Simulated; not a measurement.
Computed with DFT PBE, scalar-relativistic, plane waves, PAW. All cells share a 420 eV cutoff and Γ-centred k meshes spaced at most about 0.3 Å⁻¹ (about 0.25 or finer for metals, 2π included). No spin polarisation in the final relaxations.

Temperature and zero-point effects are left out.

Two relaxed structures of HfS2:

A.

```
CELL_PARAMETERS angstrom
4.54358 0.00000 0.00000
-2.27179 3.93486 0.00000
0.00000 0.00000 3.53336
ATOMIC_POSITIONS crystal
Hf 0.00000 0.00000 0.61627
S 0.33333 0.66667 0.51396
S 0.66667 0.33333 0.51396
```

B.

```
CELL_PARAMETERS angstrom
4.86043 0.00000 0.00000
0.00000 4.86043 0.00000
0.00000 0.00000 3.83326
ATOMIC_POSITIONS crystal
Hf 0.50000 0.50000 0.00000
S 0.00000 0.50000 0.00000
S 0.50000 0.00000 0.00000
```

**Question.** Which would you expect to be lower, and how large is the difference?

**Answer.** B is lower, by 102 meV/atom. A has space group P6mm (No. 183), 21.1 Å³/atom and no gap on its mesh; B has space group P4/mmm (No. 123), 30.2 Å³/atom and no gap. Counting S atoms around Hf (those within 1.25 times the shortest such distance or 1.15 times the sum of covalent radii, 1.27 where that leaves under three), A has Hf 6 and B has Hf 4. The lower one is the more open, so pressure narrows the difference. Both come from invented guesses. A third cell relaxed alike, in P-3m1 (a Materials Project cell), lies 1.06 eV/atom below the lower of the two.

Spin–orbit coupling, which can matter for Hf, is left out. Cells relaxed within their symmetry can be saddle points.

Run times: of two of the runs behind this (PBE cell relaxation; inputs of 3 atoms), the shorter took 6.2 min of wall time and the longer 15 min, on one thread of Intel Xeon at 2.5 GHz (Skylake/Cascade Lake). Launch command: `dft run input.yaml --threads 1 --pin off --max-ram 2560MiB --backend cpu --events-out ev --progress --plain --runs-dir out`. The hosts were shared with other jobs. The program was a development build.
